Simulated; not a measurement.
**MoW: equation of state with PBE0**

The system is MoW.

```
CELL_PARAMETERS angstrom
1.57928 -2.23430 0.00000
1.57928 2.23430 0.00000
0.00000 0.00000 4.48659
ATOMIC_POSITIONS crystal
W 0.50000 0.50000 0.50000
Mo 0.00000 0.00000 0.00000
```

The cell comes from a database or a generator and needn't be the stable form of this composition.

| Quantity | Value |
| --- | --- |
| Program | unnamed code |
| Task | equation of state |
| Functional | PBE0 |
| Potentials or basis | built-in PAW |
| Cutoff | 420 eV |
| Density cutoff | 1680 eV |
| k mesh | 6 × 6 × 4 |
| Occupations | fermi-dirac, width 0.05 eV |
| Spin | no spin polarisation |

- Equilibrium volume: 15.58 Å³/atom
- Bulk modulus at fixed shape and positions: 318 GPa
- Pressure derivative of the bulk modulus: 4.3

Energy against volume, from the lowest point:
| volume (Å³/atom) | energy (meV/atom) |
| --- | --- |
| 14.881 | 33.47 |
| 15.198 | 9.47 |
| 15.515 | 0.00 |
| 15.831 | 3.59 |
| 16.148 | 18.93 |
| 16.465 | 44.80 |
| 16.781 | 80.16 |

All runs of the series together: 5.4 min on 2 threads of Intel(R) Xeon(R) Processor @ 2.70GHz, with other jobs on the host.

Caveat: the k mesh is coarse (spacing up to 0.41 Å⁻¹), so the values aren't converged, least of all with exact exchange; the cell was scaled at fixed shape and fractional positions, which overstates the stiffness of a crystal with free parameters, most of all of layers and chains; the PAW data sets were made with another functional, which shifts forces and pressure a little. The run has no spin-orbit coupling, so splittings on W are missing.
